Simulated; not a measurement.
# Co3W: how settings move the results

Aim, for Co3W: test the fraction of exact exchange in HSE06.

Computed with an electronic-structure code (DFT r2SCAN, scalar-relativistic, plane waves, PAW for the base; runs at other levels say so in their headings and inputs, unless a step's input says otherwise).

1 further run of the same task is left out (set aside as unsound or not needed). Runs told in other sessions of the task aren't counted.

## 1. The system as given

It takes space group Pm-3m (No. 221, cubic). Conventional cell: a = 3.567 Å, b = 3.567 Å, c = 3.567 Å, α = 90.00°, β = 90.00°, γ = 90.00°. Co (site symmetry 4/mmm) is surrounded by 8 Co at 2.52 Å and 4 W at 2.52 Å. Around W (site symmetry m-3m) lie 12 Co at 2.52 Å.

Structure file:

```
CELL_PARAMETERS angstrom
3.56687 0.00000 0.00000
0.00000 3.56687 0.00000
0.00000 0.00000 3.56687
ATOMIC_POSITIONS crystal
Co 0.50000 0.50000 0.00000
Co 0.50000 0.00000 0.50000
Co 0.00000 0.50000 0.50000
W 0.00000 0.00000 0.00000
```

The structure comes from the Materials Project (structure only); it is used as listed.

## 2. The base run, which the others are set against

The input, input.yaml:

```yaml
crystal:
  lattice:
    - [3.5668730067, 0.0, 0.0]
    - [0.0, 3.5668730067, 0.0]
    - [0.0, 0.0, 3.5668730067]
  atoms:
    - { symbol: Co, position: [0.5, 0.5, 0.0], spin: -0.54 }
    - { symbol: Co, position: [0.5, 0.0, 0.5], spin: -0.54 }
    - { symbol: Co, position: [0.0, 0.5, 0.5], spin: -0.54 }
    - { symbol: W, position: [0.0, 0.0, 0.0], spin: 0.21 }
basis:
  ecutwfc: 500
kpoints:
  mp_grid: { grid: [12, 12, 12] }
hamiltonian:
  xc: r2scan
scf:
  occupations: { method: gaussian, width: 0.1 }
output:
  forces: true
  stress: true
  eigenvalues: true
  populations: true
magnetization:
  spin_polarized: true
```

It was run beforehand and gave: -6447.8457 eV/atom at zero smearing, pressure -0.55 GPa, largest force 0.000 eV/Å, no gap on the mesh, site moments Co -0.48 (×3), W +0.18 μB, in 18 SCF cycles and 49 s.

## 3. Fraction of exact exchange in HSE06: 0.05

The input, input.yaml:

```yaml
crystal:
  lattice:
    - [3.5668730067, 0.0, 0.0]
    - [0.0, 3.5668730067, 0.0]
    - [0.0, 0.0, 3.5668730067]
  atoms:
    - { symbol: Co, position: [0.5, 0.5, 0.0], spin: -0.53 }
    - { symbol: Co, position: [0.5, 0.0, 0.5], spin: -0.53 }
    - { symbol: Co, position: [0.0, 0.5, 0.5], spin: -0.53 }
    - { symbol: W, position: [0.0, 0.0, 0.0], spin: 0.2 }
basis:
  ecutwfc: 420
kpoints:
  mp_grid: { grid: [6, 6, 6] }
hamiltonian:
  xc: { preset: hse06, exx: 0.05 }
scf:
  occupations: { method: gaussian, width: 0.1 }
output:
  forces: true
  stress: true
  eigenvalues: true
  populations: true
magnetization:
  spin_polarized: true
```

On the command line:

```
dft run input.yaml --threads 1 --pin off --max-ram 2560MiB --backend cpu --events-out ev --progress --plain --runs-dir out
```

## 4. Fraction of exact exchange in HSE06 set to 0.15

Edit input.yaml of step 3 so:

```diff
@@ -15,3 +15,3 @@
 hamiltonian:
-  xc: { preset: hse06, exx: 0.05 }
+  xc: { preset: hse06, exx: 0.15 }
 scf:
```

## 5. Fraction of exact exchange in HSE06 set to 0.25

Edit input.yaml of step 4 so:

```diff
@@ -15,3 +15,3 @@
 hamiltonian:
-  xc: { preset: hse06, exx: 0.15 }
+  xc: { preset: hse06, exx: 0.25 }
 scf:
```

## 6. Fraction of exact exchange in HSE06 set to 0.35

Edit input.yaml of step 5 so:

```diff
@@ -15,3 +15,3 @@
 hamiltonian:
-  xc: { preset: hse06, exx: 0.25 }
+  xc: { preset: hse06, exx: 0.35 }
 scf:
```

(Steps that only read results are left out.)

What results come out of these runs, taken together? Wanted: gap on the mesh.

**Answer**, as computed:

| quantity | value |
| --- | --- |
| gap on the mesh (eV) by fraction of exact exchange in HSE06 | 0.05: metal; 0.15: metal; 0.25: metal; 0.35: metal |

What this shows: No run finds a gap on its mesh. The largest site moment goes from 0.44 μB (0.05) to 0.92 μB (0.35). The magnetic state reached may not be the lowest one. The runs treat W without spin-orbit coupling.

Cost: 5 of the runs behind this (inputs of 4 atoms) needed 51 s to 3.1 min of wall time each (median 2.8 min), on one thread of Intel Xeon Platinum 8488C (Sapphire Rapids). Of these: r2SCAN single point, 51 s. The hosts were shared with other jobs. The program was a development build.
